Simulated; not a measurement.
SiO2, 12 atoms in the cell. It takes space group P2_1 (No. 4, monoclinic). Conventional cell: a = 5.187 Å, b = 8.465 Å, c = 5.227 Å, α = 90.00°, β = 119.22°, γ = 90.00°. Around Si (site symmetry 1) lie 4 O at 1.61 to 1.62 Å. Around Si (site symmetry 1) lie 4 O at 1.61 to 1.62 Å. O (site symmetry 1) has 2 Si at 1.61 Å as nearest neighbours. O (site symmetry 1) is surrounded by 2 Si at 1.62 Å. Around O (site symmetry 1) lie 2 Si at 1.62 Å. Around O (site symmetry 1) lie 2 Si at 1.62 Å. The cell comes from a database or a generator and needn't be the stable form of this composition.

* Program: an electronic-structure code
* Task: band structure
* Functional: PBEsol
* Potentials or basis: built-in PAW
* Cutoff: 420 eV (not typed: the program's choice for these potentials)
* k mesh: 6 × 3 × 6
* Occupations: fermi-dirac, width 0.05 eV
* Spin: no spin polarisation
* Path: [["G", "Y", "H", "C", "E", "M1", "A", "X", "H1"], ["M", "D", "Z"], ["Y", "D"]]
* Points for each segment of the path: 10

Potentials or basis: built-in PAW.

The run is started by

```sh
$ dft run input.yaml --threads 4 --pin off --max-ram 11264MiB --backend cpu --events-out ev --progress --plain --runs-dir out
```

Hardware: 4 threads of Arm Neoverse V1 (shared host).

Problem. How long does it take, and how much memory?

Solution. Wall time 63 s on 4 threads of Arm Neoverse V1, with other jobs on the host, peak memory 1.1 GiB. Counts: scf iterations 7, plane waves 3945, k points 40, bands 62.
